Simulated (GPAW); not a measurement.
Runs of GPAW 26.7.0 on AgRh. Symmetry: P-6m2, No. 187, hexagonal system. The conventional cell has a = 2.778 Å, b = 2.778 Å, c = 4.809 Å, α = 90.00°, β = 90.00°, γ = 120.00°. Ag (site symmetry -6m2) has 6 Ag at 2.78 Å and 6 Rh at 2.89 Å as nearest neighbours. Rh (site symmetry -6m2) is surrounded by 6 Rh at 2.78 Å and 6 Ag at 2.89 Å. The cell comes from a database or a generator and needn't be the stable form of this composition.

```tsv
task	level	potentials or basis	cell	k mesh	smearing	band path	band points	smearing order	gap on the mesh (eV)	pressure (GPa)
single point	PBEsol	PAW data sets generated in the run's folder for this functional, pw	as given	11 × 11 × 6	fermi-dirac 0.05 eV	-	-	-	none	(a)
band structure	PBEsol	PAW data sets generated in the run's folder for this functional, pw	as given	9 × 9 × 5	fermi-dirac 0.05 eV	GMKGALHA,LM,KH	100	-	-	-9.6
single point	PBE	GPAW PAW data sets (gpaw-data 1.2.1), pw	as given	11 × 11 × 6	fermi-dirac 0.05 eV	-	-	-	none	-1.7
single point	PBE	GPAW PAW data sets (gpaw-data 1.2.1), pw	as given	11 × 11 × 6	gaussian 0.05 eV	-	-	-	none	-1.7
single point	RPBE+D4	the program's PAW data sets (release 1.2.1) made for this functional, pw	atoms moved at random, drawn with an rms of 0.1 Å	11 × 11 × 6	methfessel-paxton 0.1 eV	-	-	1	none	-8.5
```

Alike in all rows: no spin polarisation; cutoff (eV) 600.

Q: Fill in the values left out.

A: (a) -9.7.

Caveats: this smearing can pin the Fermi level at a band edge (some runs); pairwise dispersion overbinds metals, which lowers pressure and volume (some runs).

A k mesh can miss the band edges, and the runs leave out spin-orbit coupling on Ag, Rh.

A gap of «none» marks a metal or a gap under the smearing width.

Not every run made on this cell is shown here.

Wall-clock times with 2 atoms in the input: PBE single point (2 runs), 24 to 28 s each; PBEsol single point, 44 s; PBEsol band structure, 47 s; RPBE+D4 single point, 2.8 min. They ran on one thread of various AMD EPYC and Arm Neoverse processors. This isn't a like-for-like benchmark. The hosts were shared with other jobs, which can slow a run.
